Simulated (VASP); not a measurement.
The system is BeCo.

```
Be Co
1.0
     2.60600    0.00000    0.00000
     0.00000    2.60600    0.00000
     0.00000    0.00000    2.60600
Be Co
1 1
Direct
  0.00000 0.00000 0.00000
  0.50000 0.50000 0.50000
```

Program: VASP 6.6.1. Alike in all runs: task single point; level PBE; potentials or basis VASP PAW PBE potentials, release 64 (Be, Co); cell as given; k mesh 10 × 10 × 10; cutoff (eV) 520; smearing fermi-dirac 0.1 eV.

Task: Order these runs on this cell by their pressure, lowest first.
A. spin collinear, zero start; fixed moment (μB) 0.0
B. spin collinear, twin_end start; fixed moment (μB) 3.0
C. spin collinear, twin_end start; fixed moment (μB) 1.8

Result: A (-3.1 GPa), C (11.2 GPa), B (31.4 GPa).

Caveats: the total moment is fixed, so each spin has its own Fermi level; the pressure on the cell as given is tens of GPa (some runs).

Run times: 3 timed runs behind this (PBE single point; inputs of 2 atoms) took 16 to 23 s of wall time each, on one MPI rank of Intel Xeon Platinum 8488C (Sapphire Rapids). Launch command: `mpirun -np 1 vasp_std > vasp.out`. The hosts were shared with other jobs, which can slow a run.
